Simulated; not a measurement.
Smearing, entropy and the zero-width energy in SnAu

All numbers below come from DFT PBE, scalar-relativistic, plane waves, PAW.

```
CELL_PARAMETERS angstrom
4.31400 0.00000 0.00000
-2.15700 3.73603 0.00000
0.00000 0.00000 5.51200
ATOMIC_POSITIONS crystal
Sn 0.33333 0.66667 0.25000
Sn 0.66667 0.33333 0.75000
Au 0.00000 0.00000 0.00000
Au 0.00000 0.00000 0.50000
```

```json
{
 "plane-wave cutoff": "420 eV",
 "Γ-centred k-mesh": "12×12×8",
 "spin treatment": "unpolarised"
}
```

The same metal under several smearings of width σ, on one mesh. F is the free energy, TS the smearing's entropy term for the cell of 4 atoms, and E = F + TS. Gaussian occupations are ½ erfc[(ε − μ)/σ], and N counts both spins. Spin–orbit coupling is left out, which shifts the bands of heavy elements.

| rule | σ (eV) | F − F(narrowest) (meV/atom) | TS (meV/cell) |
| --- | --- | --- | --- |
| Fermi–Dirac | 0.01 | -0.104 | 0.851 |
| Fermi–Dirac | 0.05 | -1.647 | 11.476 |
| Gaussian | 0.01 | 0.000 | 0.171 |
| Gaussian | 0.1 | -1.091 | 7.246 |
| Gaussian | 0.5 | -21.440 | 172.983 |

Question: For a density of states N (both spins) that is flat over the smeared range, TS = Nσ²/2 (Gaussian) and (π²/3)Nσ² (Fermi–Dirac). What N does each run give?

Answer:
```csv
rule,σ (eV),N (states/eV a cell)
Fermi–Dirac,0.01,2.59
Fermi–Dirac,0.05,1.40
Gaussian,0.01,3.43
Gaussian,0.1,1.45
Gaussian,0.5,1.38
```

Equal entropy needs σ_Gauss = π√(2/3) σ_FD = 2.57 σ_FD, so a Fermi–Dirac width acts like a Gaussian one 2.57 times as large. At moderate widths N lies between 1.40 and 1.45, nearly constant, so the density of states is smooth near the Fermi level and the mesh resolves it. At the narrowest widths only the few mesh levels within σ of μ count, so N can scatter there.

Question: To second order F = E0 − TS/2 and E = E0 + TS/2. How well does E0 = (E + F)/2 undo the smearing?

Answer:
```tsv
rule	σ (eV)	F − E0(narrowest) (meV/atom)	(E + F)/2 − E0(narrowest) (meV/atom)
Fermi–Dirac	0.01	-0.12	-0.02
Fermi–Dirac	0.05	-1.67	-0.23
Gaussian	0.01	-0.02	0.00
Gaussian	0.1	-1.11	-0.21
Gaussian	0.5	-21.46	0.16
```

At Fermi–Dirac 0.05 eV the free energy is off by -1.67 meV/atom and the mean by -0.23. What remains is of order σ⁴ plus the mesh error of the narrowest run, which is no exact reference. Forces and stress are derivatives of F, not of E0, so they keep the σ² error.

The entropy at the moderate and large widths points to a low, nearly flat density of states of about 1.4 states/eV per cell. That fits a metal whose Fermi level lies in broad bands, probably of Sn 5p and Au 6s/6p character, with the filled Au 5d shell well below. Flatness is also why the quadratic correction still works at a Gaussian width of 0.5 eV, where it turns an error of -21.46 meV/atom into 0.16.

The residuals do not grow as a fourth-order term would. Gaussian 0.1 eV and Fermi–Dirac 0.05 eV leave almost the same offset, -0.21 and -0.23 meV/atom, and the sign changes at the largest width. A quartic term small enough to fit the last row would be negligible at Gaussian 0.1 eV, so the shared offset probably belongs mostly to the narrowest run used as zero. The extrapolation at moderate widths is then likely better than the table suggests, and the small residual at 0.5 eV partly a cancellation. Agreement between widths on a single mesh does not establish the converged total energy.

Cost: 4 timed runs behind this (PBE single point; inputs of 4 atoms) took 8.1 to 21 s of wall time each, on one thread of Arm Neoverse V1 or Intel Xeon 6975P-C (Granite Rapids). Launch command: `dft run input.yaml --threads 1 --pin off --max-ram 2560MiB --backend cpu --events-out ev --progress --plain --runs-dir out`. The hosts were shared, and the program was a development build.
